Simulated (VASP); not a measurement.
The system is ZrGeSe.

```
Zr Ge Se
1.0
     3.68240    0.00000    0.00000
     0.00000    3.68240    0.00000
     0.00000    0.00000    8.27350
Zr Ge Se
2 2 2
Direct
  0.00000 0.50000 0.26296
  0.50000 0.00000 0.73704
  0.00000 0.00000 0.00000
  0.50000 0.50000 0.00000
  0.00000 0.50000 0.61998
  0.50000 0.00000 0.38002
```

Base run:

- Program: VASP 6.6.1
- Functional: PBEsol
- Potentials or basis: VASP PAW PBE potentials, release 64 (Zr_sv, Ge_d, Se)
- Cutoff: 520 eV
- k mesh: 10 × 10 × 6
- Occupations: methfessel-paxton, width 0.1 eV
- Spin: no spin polarisation

Its results: pressure 0.0 GPa.

**Question.** After a change of settings the same cell gave: pressure -2.6 GPa. Which change was it?
A. functional from PBEsol to r2SCAN
B. functional from PBEsol to LDA; potentials or basis from VASP PAW PBE potentials, release 64 (Zr_sv, Ge_d, Se) to VASP PAW LDA potentials, release 64 (Zr_sv, Ge_d, Se)
C. spin from no spin polarisation to spin-orbit coupling, no magnetisation

**Answer.** B.

Caveats: the PAW data sets were made with another functional, which shifts forces and pressure a little (some runs).

Run times: 5 timed runs behind this (inputs of 6 atoms) needed 1.8 to 13 min of wall time each (median 2.1 min), on 4 MPI ranks of Intel Xeon 6975P-C (Granite Rapids). Among them: LDA band structure, 1.8 min; PBEsol band structure with spin-orbit coupling, 13 min. Each time covers all that its run computed. The hosts were shared with other jobs.
